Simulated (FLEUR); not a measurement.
# InTe (Fm-3m) in FLEUR: a series of runs

One crystal, InTe, is run at these levels: LDA (von Barth-Hedin), PW91; tasks: density of states, band structure.

Program: FLEUR MaX-R8.1 (patched build s14). These are calculated values, not measurements. Logs are shortened: lines on timing, memory, paths and dates and some standing lists are left out, and cuts for length are marked.

**1. Starting point**

The structure is cubic, space group Fm-3m (No. 225). Conventional cell: a = 6.160 Å, b = 6.160 Å, c = 6.160 Å, α = 90.00°, β = 90.00°, γ = 90.00°. Te (site symmetry m-3m) is surrounded by 6 In at 3.08 Å. Around In (site symmetry m-3m) lie 6 Te at 3.08 Å.

**2. Density of states, LDA (von Barth-Hedin), collinear spin, ferromagnetic start**

inp.xml

```xml
<?xml version="1.0" encoding="UTF-8" standalone="no"?>
<fleurInput fleurInputVersion="0.39">
   <comment>
      InTe                                                                                                
   </comment>
   <calculationSetup>
      <cutoffs Kmax="4.5" Gmax="22.5" GmaxXC="22.5" numbands="0"/>
      <scfLoop itmax="60" minDistance="0.00001" maxIterBroyd="15" imix="Anderson" alpha="0.05" precondParam="0.0" spinf="2.0"/>
      <coreElectrons ctail="T" frcor="F" kcrel="0" coretail_lmax="0"/>
      <xcFunctional name="bh" relativisticCorrections="F"/>
      <magnetism jspins="2"/>
      <soc l_soc="F" theta="0.0" phi="0.0" spav="F"/>
      <expertModes spex="0" secvar="F"/>
      <geometryOptimization l_f="F" forcealpha="1.0" forcemix="BFGS" epsdisp="0.00001" epsforce="0.00001"/>
      <ldaU l_linMix="F" mixParam="0.05" spinf="1.0"/>
   </calculationSetup>
   <cell>
      <bzIntegration valenceElectrons="43.0" mode="gauss" fermiSmearingEnergy="0.00183747">
         <kPointListSelection listName="default-1"/>
         <!-- k-points included here -->
         <xi:include xmlns:xi="http://www.w3.org/2001/XInclude" href="kpts.xml"> </xi:include>
      </bzIntegration>
      <!-- symmetry operations included here -->
      <xi:include xmlns:xi="http://www.w3.org/2001/XInclude" href="sym.xml"> </xi:include>
      <bulkLattice scale="1.0">
         <bravaisMatrix>
            <row-1>    0.0000000000000000     5.8203564637679994     5.8203564637679994</row-1>
[... 30 lines left out ...]
            <stateOccupation state="(5p3/2)" spinUp="0.333333" spinDown="0.333333"/>
         </electronConfig>
         <energyParameters s="5" p="5" d="4" f="4"/>
         <lo type="SCLO" l="0" n="4" eDeriv="0"/>
         <lo type="SCLO" l="1" n="4" eDeriv="0"/>
         <lo type="SCLO" l="1" n="4" eDeriv="1"/>
         <lo type="SCLO" l="2" n="4" eDeriv="2"/>
         <lo type="SCLO" l="3" n="4" eDeriv="2"/>
      </species>
   </atomSpecies>
   <atomGroups>
      <atomGroup species="Tellurium .501">
         <relPos label="                   1">1.000/2.000 1.000/2.000 1.000/2.000</relPos>
         <force calculate="T" relaxXYZ="TTT"/>
      </atomGroup>
      <atomGroup species="Indium (In)">
         <relPos label="                   2">.0000000000 .0000000000 .0000000000</relPos>
         <force calculate="T" relaxXYZ="TTT"/>
      </atomGroup>
   </atomGroups>
   <output dos="F" band="F" slice="F">
      <checks vchk="F" cdinf="F"/>
      <bandDOS minEnergy="-.5*Htr" maxEnergy="0.5*Htr" sigma="0.015" storeEVData="T"/>
      <vacuumDOS vacdos="F" integ="F" star="F" nstars="0" locx1="0.0" locy1="0.0" locx2="0.0" locy2="0.0" nstm="0" tworkf="0.0"/>
      <unfoldingBand unfoldBand="F" supercellX="1" supercellY="1" supercellZ="1"/>
      <plotting iplot="0" polar="F">
         <plot TwoD="T" vec1="  1.0  0.0  0.0" vec2="  0.0  1.0  0.0" vec3="  0.0  0.0  1.0" zero="  0.0  0.0  0.0" file="plot"/>
      </plotting>
      <chargeDensitySlicing numkpt="0" minEigenval="0.0" maxEigenval="0.0" nnne="0" pallst="F"/>
      <specialOutput eonly="F"/>
      <magneticCircularDichroism mcd="F" energyLo="-10.0" energyUp="0.0"/>
   </output>
  <!-- We include the file relax.xml here to enable relaxations (see documentation) -->
  <xi:include xmlns:xi="http://www.w3.org/2001/XInclude" href="relax.xml"> <xi:fallback/> </xi:include>
</fleurInput>
```

crystal.txt

```
InTe
&input cartesian=F /
0.0000000000  3.0800000000  3.0800000000
3.0800000000  0.0000000000  3.0800000000
3.0800000000  3.0800000000  0.0000000000
1.8897261246
1.0 1.0 1.0

2
52 0.5000000000  0.5000000000  0.5000000000 : 0.501
49 0.0000000000  0.0000000000  0.0000000000

&kpt div1=8 div2=8 div3=8 gamma=T /
```

inp.xml (dos)

```
<?xml version="1.0" encoding="UTF-8" standalone="no"?>
<fleurInput fleurInputVersion="0.39">
   <comment>
      InTe                                                                                                
   </comment>
   <calculationSetup>
      <cutoffs Kmax="4.5" Gmax="22.5" GmaxXC="22.5" numbands="0"/>
      <scfLoop itmax="60" minDistance="0.00001" maxIterBroyd="15" imix="Anderson" alpha="0.05" precondParam="0.0" spinf="2.0"/>
      <coreElectrons ctail="T" frcor="F" kcrel="0" coretail_lmax="0"/>
      <xcFunctional name="bh" relativisticCorrections="F"/>
      <magnetism jspins="2"/>
      <soc l_soc="F" theta="0.0" phi="0.0" spav="F"/>
      <expertModes spex="0" secvar="F"/>
      <geometryOptimization l_f="F" forcealpha="1.0" forcemix="BFGS" epsdisp="0.00001" epsforce="0.00001"/>
      <ldaU l_linMix="F" mixParam="0.05" spinf="1.0"/>
   </calculationSetup>
   <cell>
      <bzIntegration valenceElectrons="43.0" mode="gauss" fermiSmearingEnergy="0.00183747">
         <kPointListSelection listName="default-1"/>
         <!-- k-points included here -->
         <xi:include xmlns:xi="http://www.w3.org/2001/XInclude" href="kpts.xml"> </xi:include>
      </bzIntegration>
      <!-- symmetry operations included here -->
      <xi:include xmlns:xi="http://www.w3.org/2001/XInclude" href="sym.xml"> </xi:include>
[... 32 lines left out ...]
            <stateOccupation state="(5p1/2)" spinUp="0.166667" spinDown="0.166667"/>
            <stateOccupation state="(5p3/2)" spinUp="0.333333" spinDown="0.333333"/>
         </electronConfig>
         <energyParameters s="5" p="5" d="4" f="4"/>
         <lo type="SCLO" l="0" n="4" eDeriv="0"/>
         <lo type="SCLO" l="1" n="4" eDeriv="0"/>
         <lo type="SCLO" l="1" n="4" eDeriv="1"/>
         <lo type="SCLO" l="2" n="4" eDeriv="2"/>
         <lo type="SCLO" l="3" n="4" eDeriv="2"/>
      </species>
   </atomSpecies>
   <atomGroups>
      <atomGroup species="Tellurium .501">
         <relPos label="                   1">1.000/2.000 1.000/2.000 1.000/2.000</relPos>
         <force calculate="T" relaxXYZ="TTT"/>
      </atomGroup>
      <atomGroup species="Indium (In)">
         <relPos label="                   2">.0000000000 .0000000000 .0000000000</relPos>
         <force calculate="T" relaxXYZ="TTT"/>
      </atomGroup>
   </atomGroups>
   <output dos="T" band="F" slice="F">
      <checks vchk="F" cdinf="F"/>
      <bandDOS minEnergy="-0.8*Htr" maxEnergy="0.5*Htr" sigma="0.005" storeEVData="T"/>
      <vacuumDOS vacdos="F" integ="F" star="F" nstars="0" locx1="0.0" locy1="0.0" locx2="0.0" locy2="0.0" nstm="0" tworkf="0.0"/>
      <unfoldingBand unfoldBand="F" supercellX="1" supercellY="1" supercellZ="1"/>
      <plotting iplot="0" polar="F">
         <plot TwoD="T" vec1="  1.0  0.0  0.0" vec2="  0.0  1.0  0.0" vec3="  0.0  0.0  1.0" zero="  0.0  0.0  0.0" file="plot"/>
      </plotting>
      <chargeDensitySlicing numkpt="0" minEigenval="0.0" maxEigenval="0.0" nnne="0" pallst="F"/>
      <specialOutput eonly="F"/>
      <magneticCircularDichroism mcd="F" energyLo="-10.0" energyUp="0.0"/>
   </output>
  <!-- We include the file relax.xml here to enable relaxations (see documentation) -->
  <xi:include xmlns:xi="http://www.w3.org/2001/XInclude" href="relax.xml"> <xi:fallback/> </xi:include>
</fleurInput>
```

Potentials or basis: all-electron, FLAPW.

Run with:

```
inpgen -f crystal.txt -profile moderate
# inp.xml edited to the form shown
fleur
# inp.xml edited to the form shown
fleur   # second run, on inp.xml (dos)
```

The log of the run:

```text
Welcome to FLEUR        (www.flapw.de)
      MaX-Release 8.1          (www.max-centre.eu)

 ========== k-point set info ==========
 Selected k-point list: default-1
 k-point list type: mesh
 8 x 8 x 8
 Number of k points: 29

 ------------Calculation Setup---------------------------
 Number of OMP-threads    :            1
 Number of basis functions:          704
 Approximate size of matrices (H+S) per k-point:         0.007 GB
 --------------------------------------------------------
 Iteration:     1   Distance:       4.28986968 me/bohr^3
 Iteration:     2   Distance:       3.99899384 me/bohr^3
 Iteration:     3   Distance:       1.96696799 me/bohr^3
 Iteration:     4   Distance:       0.51016878 me/bohr^3
 Iteration:     5   Distance:       0.47419165 me/bohr^3
 Iteration:     6   Distance:       0.13109142 me/bohr^3
 Iteration:     7   Distance:       0.11718044 me/bohr^3
 Iteration:     8   Distance:       0.04415044 me/bohr^3
 Iteration:     9   Distance:       0.01990753 me/bohr^3
 Iteration:    10   Distance:       0.01783681 me/bohr^3
 Iteration:    11   Distance:       0.00208238 me/bohr^3
 Iteration:    12   Distance:       0.00254005 me/bohr^3
 Iteration:    13   Distance:       0.00057862 me/bohr^3
 Iteration:    14   Distance:       0.00010744 me/bohr^3
 Iteration:    15   Distance:       0.00008170 me/bohr^3
 Iteration:    16   Distance:       0.00007276 me/bohr^3
 Iteration:    17   Distance:       0.00003302 me/bohr^3
 Iteration:    18   Distance:       0.00001271 me/bohr^3
 Iteration:    19   Distance:       0.00000414 me/bohr^3

 ********************************************************************
 Run finished successfully
 Stop message:
   all done
 ********************************************************************
```

output (dos):

```text
Welcome to FLEUR        (www.flapw.de)
      MaX-Release 8.1          (www.max-centre.eu)

 ========== k-point set info ==========
 Selected k-point list: default-1
 k-point list type: mesh
 8 x 8 x 8
 Number of k points: 29

 ------------Calculation Setup---------------------------
 Number of OMP-threads    :            1
 Number of basis functions:          704
 Approximate size of matrices (H+S) per k-point:         0.007 GB
 --------------------------------------------------------
 Makedos:           1
 Local                          1          11
 Local                          2          11
 Local                          3          11
 Local                          4          11
 Local                          5          11
 Local                          6          11
 Local                          7          11
 Local                          8          11
 Local                          9          11
 Local                         10          11
 Local                         11          11
 Smooth:           1
 WriteDos:           1
Local.1               Total                INT                  Sym                  MT:1s                MT:1p                MT:1d                MT:1f                MT:2s                MT:2p                MT:2d                MT:2f
 done:Local.1
Local.2               Total                INT                  Sym                  MT:1s                MT:1p                MT:1d                MT:1f                MT:2s                MT:2p                MT:2d                MT:2f
 done:Local.2

 Note: DOS data (together with different weights) is also stored in the banddos.hdf file.
       A convenient way of extracting and plotting the data from that file is by making use of the

 ********************************************************************
 Run finished successfully
 Stop message:
   Charge density postprocessing done.
 ********************************************************************
```

out.xml (last iteration):

```text
<iteration numberForCurrentRun="   19" overallNumber="   19">
         <energyParameters units="Htr">
            <atomicEP atomType="1" spin="1" branch="5s" branchLowest="-5.60" branchHighest="0.28" value="-0.1822847777"/>
            <atomicEP atomType="1" spin="1" branch="5p" branchLowest="-3.77" branchHighest="0.91" value="0.1214510736"/>
            <atomicEP atomType="1" spin="1" branch="5d" branchLowest="-1.10" branchHighest="2.01" value="0.3711430383"/>
            <atomicEP atomType="1" spin="1" branch="4f" branchLowest="-9.99" branchHighest="1.52" value="0.5293162474"/>
            <loAtomicEP atomType="1" spin="1" branch="4p" branchLowest="-29.07" branchHighest="-3.77" value="-3.7714861263"/>
            <loAtomicEP atomType="1" spin="1" branch="4p" branchLowest="-29.07" branchHighest="-3.77" value="-3.7714861263"/>
            <loAtomicEP atomType="1" spin="1" branch="4d" branchLowest="-20.15" branchHighest="-1.10" value="-1.1115974185"/>
            <loAtomicEP atomType="1" spin="1" branch="4d" branchLowest="-20.15" branchHighest="-1.10" value="-1.1115974185"/>
            <loAtomicEP atomType="1" spin="1" branch="5s" branchLowest="-5.60" branchHighest="0.28" value="-0.1822847777"/>
            <loAtomicEP atomType="1" spin="1" branch="4f" branchLowest="-9.99" branchHighest="1.52" value="0.5293110506"/>
            <atomicEP atomType="2" spin="1" branch="5s" branchLowest="-3.99" branchHighest="0.81" value="0.0380992745"/>
            <atomicEP atomType="2" spin="1" branch="5p" branchLowest="-2.46" branchHighest="1.41" value="0.2332195248"/>
            <atomicEP atomType="2" spin="1" branch="4d" branchLowest="-15.50" branchHighest="-0.24" value="-0.2794648905"/>
            <atomicEP atomType="2" spin="1" branch="4f" branchLowest="-9.99" branchHighest="1.89" value="0.5719013957"/>
            <loAtomicEP atomType="2" spin="1" branch="4s" branchLowest="-28.51" branchHighest="-3.99" value="-3.9900714996"/>
            <loAtomicEP atomType="2" spin="1" branch="4p" branchLowest="-23.42" branchHighest="-2.46" value="-2.4684922315"/>
            <loAtomicEP atomType="2" spin="1" branch="4p" branchLowest="-23.42" branchHighest="-2.46" value="-2.4684922315"/>
[... 6 lines left out ...]
            <loAtomicEP atomType="1" spin="2" branch="4p" branchLowest="-29.07" branchHighest="-3.77" value="-3.7714861280"/>
            <loAtomicEP atomType="1" spin="2" branch="4p" branchLowest="-29.07" branchHighest="-3.77" value="-3.7714861280"/>
            <loAtomicEP atomType="1" spin="2" branch="4d" branchLowest="-20.15" branchHighest="-1.10" value="-1.1115974230"/>
            <loAtomicEP atomType="1" spin="2" branch="4d" branchLowest="-20.15" branchHighest="-1.10" value="-1.1115974230"/>
            <loAtomicEP atomType="1" spin="2" branch="5s" branchLowest="-5.60" branchHighest="0.28" value="-0.1822848012"/>
            <loAtomicEP atomType="1" spin="2" branch="4f" branchLowest="-9.99" branchHighest="1.52" value="0.5293110296"/>
            <atomicEP atomType="2" spin="2" branch="5s" branchLowest="-3.99" branchHighest="0.81" value="0.0380992632"/>
            <atomicEP atomType="2" spin="2" branch="5p" branchLowest="-2.46" branchHighest="1.41" value="0.2332195137"/>
            <atomicEP atomType="2" spin="2" branch="4d" branchLowest="-15.50" branchHighest="-0.24" value="-0.2794648941"/>
            <atomicEP atomType="2" spin="2" branch="4f" branchLowest="-9.99" branchHighest="1.89" value="0.5719013850"/>
            <loAtomicEP atomType="2" spin="2" branch="4s" branchLowest="-28.51" branchHighest="-3.99" value="-3.9900715006"/>
[... 106 lines left out ...]
            <totalCharge value="100.9999999935"/>
         </allElectronCharges>
         <magneticMomentsInMTSpheres units="muBohr">
            <globalMagMoment atomType="1" vec="0.00000   0.00000   0.00000"/>
            <localMagMoment atomType="1" vec="0.00000   0.00000   0.00000"/>
            <globalMagMoment atomType="2" vec="0.00000   0.00000   0.00000"/>
            <localMagMoment atomType="2" vec="0.00000   0.00000   0.00000"/>
         </magneticMomentsInMTSpheres>
         <orbitalMomentsInMTSpheres units="muBohr">
            <globalMagMoment atomType="1" vec="0.00000   0.00000   0.00000"/>
            <localMagMoment atomType="1" vec="0.00000   0.00000   0.00000"/>
            <globalMagMoment atomType="2" vec="0.00000   0.00000   0.00000"/>
            <localMagMoment atomType="2" vec="0.00000   0.00000   0.00000"/>
         </orbitalMomentsInMTSpheres>
         <totalEnergy                                    value="   -12671.0034108167" units="Htr">
            <sumOfEigenvalues                            value="    -7661.0935047783">
               <coreElectrons value="-7602.1227500709"/>
               <valenceElectrons value="-58.9707547074"/>
            </sumOfEigenvalues>
            <densityCoulombPotentialIntegral value="-20580.6565031186"/>
            <densityEffectivePotentialIntegral value="-21013.6301214334"/>
            <chargeDenXCDenIntegral value="-326.9433441201"/>
            <FockExchangeEnergyValence value="0.0000000000"/>
            <FockExchangeEnergyCore value="0.0000000000"/>
            <atomTypeDependentContributions atomType="1">
               <electronNucleiInteractionDifferentMTs value="8237.4164155379"/>
               <MadelungTerm value="-24.5108439205"/>
            </atomTypeDependentContributions>
            <atomTypeDependentContributions atomType="2">
               <electronNucleiInteractionDifferentMTs value="7123.7072138108"/>
               <MadelungTerm value="-20.6339585233"/>
            </atomTypeDependentContributions>
            <tkbTimesEntropy value="0.0000000000"/>
            <freeEnergy value="-12671.0034108167"/>
            <extrapolationTo0K value="-12671.0034108167"/>
         </totalEnergy>
         <densityConvergence units="me/bohr^3">
            <chargeDensity spin="1" distance="0.0000027758"/>
            <chargeDensity spin="2" distance="0.0000028494"/>
            <overallChargeDensity distance="0.0000041414"/>
            <spinDensity distance="0.0000038075"/>
         </densityConvergence>
      </iteration>
```

Wall time 4.7 min (1 thread of Intel Xeon Platinum 8488C (Sapphire Rapids), shared host); peak memory 0.14 GiB.

What came out:

| Item | Value |
| --- | --- |
| Free energy | -344795.5679 eV |
| Net moment | 0.00 μB per cell |
| Valence electrons inside the program's atomic spheres | Te 20.15; In 19.43 (radii Te 2.66, In 2.66 bohr) |

States per cell in windows of 1 eV (zero at the Fermi level; states under -8 eV left out):
| from (eV) | up | down |
| --- | --- | --- |
| -8.0 | 0.02 | 0.02 |
| -7.0 | 0.46 | 0.46 |
| -6.0 | 0.45 | 0.45 |
| -5.0 | 0.33 | 0.33 |
| -4.0 | 0.61 | 0.61 |
| -3.0 | 0.81 | 0.81 |
| -2.0 | 0.57 | 0.57 |
| -1.0 | 0.25 | 0.25 |
| 0.0 | 0.45 | 0.45 |
| 1.0 | 0.21 | 0.21 |
| 2.0 | 0.63 | 0.63 |
| 3.0 | 0.83 | 0.83 |
| 4.0 | 0.79 | 0.79 |
| 5.0 | 0.66 | 0.66 |

Core levels (eV from the Fermi level):
```csv
atom,levels
1 Te,"1s1/2 -31566.9, 2s1/2 -4836.4, 2p1/2 -4533.4, 2p3/2 -4259.3, 3s1/2 -958.2, 3p1/2 -833.5, 3p3/2 -782.4, 4s1/2 -159.2, 3d3/2 -561.4, 3d5/2 -550.7"
2 In,"1s1/2 -27699.8, 2s1/2 -4143.8, 2p1/2 -3866.3, 2p3/2 -3655.7, 3s1/2 -782.5, 3p1/2 -670.4, 3p3/2 -632.4, 3d3/2 -433.2, 3d5/2 -425.4"
```

Spin-orbit coupling is left out, which matters for the levels of Te.

(Continued in part 2 of 2.)
